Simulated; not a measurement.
# Bands of YNi2P2

```
CELL_PARAMETERS angstrom
-1.92950 1.92950 4.66600
1.92950 -1.92950 4.66600
1.92950 1.92950 -4.66600
ATOMIC_POSITIONS crystal
Y 0.00000 0.00000 0.00000
Ni 0.75000 0.25000 0.50000
Ni 0.25000 0.75000 0.50000
P 0.37500 0.37500 0.00000
P 0.62500 0.62500 0.00000
```

Atom numbers follow the list: Y1, Ni2, Ni3, P4, P5.

The cell is COD entry 1538586, as deposited and not checked against the literature; nothing was relaxed. Its inner coordinates are ideal values, not refined ones.

Method: DFT, PBE, all-electron LAPW, scalar-relativistic.

Sampling and basis: a Γ-centred 9×9×11 k mesh, Fermi–Dirac smearing of 0.03 eV, basis error target 1 meV/atom, spin-polarised from start moments Ni2 1.5, Ni3 1.5 μB (the moments died away, and the run ended non-magnetic); this mesh doesn't keep the crystal's whole symmetry, which leaves small spurious terms.

Points in fractions of the reciprocal vectors of this cell: Γ (0, 0, 0), X (0, 0, 0.5), P (0.25, 0.25, 0.25), N (0, 0.5, 0), M (0.5, 0.5, -0.5), S (0.293, 0.707, -0.293), S0 (-0.293, 0.293, 0.293). The path joins them by straight lines in the order Γ–X–P–N–Γ–M–S–S0–Γ; legs that retrace an earlier one aren't tabulated. Energies are in eV from the Fermi level.

Question: Is there a gap?

Answer: none: bands cross the Fermi level, a metal.

Question: List the levels between -20 and 4.5 eV at the symmetry points.

Answer: 
Γ: -14.18, -10.19, -7.78, -4.80 (×2), -3.93 (×2), -3.68, -3.58, -2.30, -2.22, -1.84 (×2), -1.76, -1.25, -1.00, 0.20 (×2), 2.49, 3.16, 3.27, 3.61, 3.65
X: -12.85, -10.35, -6.84, -6.79, -5.63, -4.77, -4.03, -3.50, -3.03, -2.99, -2.79, -2.11, -2.09, -2.03, -2.00, -0.89, -0.75, 0.87, 3.51, 3.52, 4.00
P: -12.84, -10.38, -6.82 (×2), -5.47, -4.44 (×2), -3.73, -2.91, -2.88 (×2), -2.11 (×2), -2.02, -2.01, -0.81 (×2), 0.57, 4.04, 4.43, 4.45 (×2)
N: -12.78, -11.18, -6.81, -6.55, -5.16, -4.46, -4.14, -3.67, -2.85, -2.61, -2.57, -2.55, -2.32, -1.97, -1.11, 0.08, 0.49, 0.99, 2.09, 2.22, 3.02, 3.74
M: -13.12, -12.29, -6.19, -4.62 (×2), -4.41 (×2), -3.61, -3.52, -3.28, -1.69, -1.53 (×2), -1.29, -1.00, 0.06, 1.39, 1.88 (×2), 2.25, 2.33, 3.21, 3.94 (×2), 4.26 (×2)
S: -12.69, -11.42, -7.33, -5.43, -5.09, -4.93, -4.24, -3.31, -3.07, -2.77, -2.57, -2.37, -2.36, -1.09, -1.04, -0.86, 1.15, 1.44, 2.14, 2.54, 2.70, 2.78, 3.19, 3.82
S0: -12.69, -11.42, -7.33, -5.43, -5.09, -4.93, -4.24, -3.31, -3.07, -2.77, -2.57, -2.37, -2.36, -1.09, -1.04, -0.86, 1.15, 1.44, 2.14, 2.54, 2.70, 2.78, 3.19, 3.82

Time and hardware: the run behind this (5 atoms in its input) took 7.8 min of wall time on 2 threads (processor not recorded). The program was a development build.
